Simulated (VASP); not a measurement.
Input of a VASP 6.6.1 run:

File INCAR:

```
SYSTEM = GaAs
PREC = Accurate
ENCUT = 350
EDIFF = 1E-8
ISMEAR = 0
SIGMA = 0.02
LREAL = .FALSE.
LASPH = .TRUE.
NELM = 100
ALGO = Fast
ISIF = 2
LWAVE = .FALSE.
LCHARG = .FALSE.
GGA = CA
LEPSILON = .TRUE.
IBRION = 8
NSW = 1
```

Contents of KPOINTS:

```
regular mesh
0
G
  12 12 6
  0 0 0
```

The input POSCAR:

```
GaAs
1.0
    3.9535700000      0.0000000000      0.0000000000
   -1.9767800000      3.4238900000      0.0000000000
    0.0000000000      0.0000000000      6.5200700000
Ga As
2 2
Direct
    0.3333300000      0.6666700000      0.0000500000
    0.6666700000      0.3333300000      0.5000500000
    0.3333300000      0.6666700000      0.3739500000
    0.6666700000      0.3333300000      0.8739500000
```

Potentials or basis: VASP PAW LDA potentials, release 64 (Ga_d, As).

Command:

```console
$ cat potpaw_LDA.64/Ga_d/POTCAR potpaw_LDA.64/As/POTCAR > POTCAR
$ mpirun -np 1 vasp_std > vasp.out
```

Problem. What does it give for the electronic dielectric tensor (diagonal)?

Solution. 16.60, 16.60, 14.86.

Problem. What does it give for the Born charges (mean of the diagonal)?

Solution. Ga +1.99; As -1.99 e.

Problem. Estimate the highest phonon frequency at Γ, LO-TO splitting left out.

Solution. 271 cm⁻¹.

Problem. What does it give for the band gap on the k mesh?

Solution. 0.51 eV, direct.

Born effective charge tensors (e):
atom 1, Ga
```
1.92 0.00 0.00
0.00 1.92 0.00
0.00 0.00 2.13
```
atom 2, Ga
```
1.92 0.00 0.00
0.00 1.92 0.00
0.00 0.00 2.13
```
atom 3, As
```
-1.92  0.00  0.00
 0.00 -1.92  0.00
 0.00  0.00 -2.13
```
atom 4, As
```
-1.92  0.00  0.00
 0.00 -1.92  0.00
 0.00  0.00 -2.13
```

Caveat: the gap is small at this level, which inflates the dielectric constant. A hybrid or GW would open this gap; LDA tends to underestimate it.

Time and hardware: the VASP run behind this (4 atoms in its input) took 50 min of wall time on one MPI rank of Intel Xeon Platinum 8488C (Sapphire Rapids). The host was shared with other jobs, which can slow a run.
